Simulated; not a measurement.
The system is PbF2 (Fluorocronite).

```
Pb F
1.0
     0.00000    2.96366    2.96366
     2.96366    0.00000    2.96366
     2.96366    2.96366    0.00000
Pb F
1 2
Direct
  0.00000 0.00000 0.00000
  0.75000 0.75000 0.75000
  0.25000 0.25000 0.25000
```

Base run:

| Item | Value |
| --- | --- |
| Program | unnamed code |
| Functional | PBE0 form with a typed share of exact exchange |
| Potentials or basis | built-in PAW |
| Cutoff | 420 eV (not typed: the program's choice for these potentials) |
| k mesh | 5 × 5 × 5 |
| Occupations | fermi-dirac, width 0.05 eV |
| Spin | no spin polarisation |

Its results: band gap on the k mesh 8.62 eV, indirect (least direct gap 8.90 eV); pressure -0.8 GPa.

**Question.** After a change of settings the same cell gave: band gap on the k mesh 6.57 eV, indirect (least direct gap 6.83 eV); pressure 0.8 GPa. Which change was it?
A. functional from PBE0 form with a typed share of exact exchange to PBE0; share of exact exchange from 0.5 to 0.25
B. share of exact exchange from 0.5 to 0.35
C. share of exact exchange from 0.5 to 0.1
D. share of exact exchange from 0.5 to 0.15

**Answer.** A.

Caveats: odd divisions of the mesh miss points on the zone boundary, where band edges often lie, so the gap on the mesh can be too wide; spin-orbit coupling is left out, which as a rule narrows the gap of such compounds by several tenths of an eV; the PAW data sets come from PBE, with cores solved anew for the run's functional, which leaves a small shift of forces and pressure; the thresholds are loose for stress.

Run times: 6 timed runs behind this (inputs of 3 atoms) needed 0.57 to 20 s of wall time each (median 18 s), on 2 threads of Arm Neoverse V1. For example: PBE0 single point, 18 s. Launch command: `dft run input.yaml --threads 2 --pin off --max-ram 5632MiB --backend cpu --events-out ev --progress --plain --runs-dir out`. The hosts were shared, so the times are rough. The program was a development build.
